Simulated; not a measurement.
The system is TiSeS.

```
Se Ti S
1.0
     3.48827    0.00000    0.00000
    -1.74413    3.02093    0.00000
     0.00000    0.00000    6.18189
Se Ti S
1 1 1
Cartesian
  1.7441 1.0070 1.5035
  0.0000 2.0140 6.0952
  0.0000 0.0000 4.7651
```

The cell comes from a database or a generator and needn't be the stable form of this composition.

* Program: an electronic-structure code
* Task: relaxation of cell and atoms
* Functional: PBEsol
* Potentials or basis: built-in PAW
* Cutoff: 420 eV (not typed: the program's choice for these potentials)
* k mesh: 9 × 9 × 5
* Occupations: fermi-dirac, width 0.05 eV
* Spin: no spin polarisation
* Hubbard terms: Ti d U = 1 eV

At the start: volume 21.71 Å³/atom.

How do energy, volume and symmetry change on relaxing?

It ends after 7 steps and the volume is 20.04 Å³/atom (-7.7 %); space group P3m1 (No. 156, to 0.05 Å).

Step by step:
| step | energy change (eV) | largest force (eV/Å) | volume (Å³) |
| --- | --- | --- | --- |
| 1 | 0.0000 | 0.0953 | 65.14 |
| 2 | -0.0127 | 0.2494 | 60.31 |
| 3 | -0.0259 | 0.0876 | 61.23 |
| 4 | -0.0279 | 0.0387 | 60.62 |
| 5 | -0.0284 | 0.0043 | 59.97 |
| 6 | -0.0284 | 0.0019 | 60.13 |
| 7 | -0.0281 | 0.0019 | 60.13 |

Final structure:
```yaml
crystal:
  lattice:
    - [3.42763, 0.00000, 0.00000]
    - [-1.71381, 2.96841, 0.00000]
    - [0.00000, 0.00000, 5.90979]
  atoms:
    - { symbol: Se, position: [0.66667, 0.33333, 0.25809] }
    - { symbol: Ti, position: [0.33333, 0.66667, 0.98525] }
    - { symbol: S, position: [0.00000, 0.00000, 0.75667] }
```

Caveat: the plane-wave basis is chosen anew once the cell has moved, so the energies of steps on either side of that aren't comparable; this functional lacks dispersion, which binds the layers, so the pressure and a relaxed spacing across them are unreliable; U without spin polarisation on a metal has little footing; the PAW data sets come from PBE, with cores solved anew for the run's functional, which leaves a small shift of forces and pressure.

Time and hardware: the PBEsol+U cell relaxation behind this (3 atoms in its input) needed 35 s of wall time on 2 threads of Arm Neoverse V2, with a peak memory of 0.47 GiB. Command: `dft run input.yaml --threads 2 --pin off --max-ram 5632MiB --backend cpu --events-out ev --progress --plain --runs-dir out`. The host was shared, and the program was a development build.
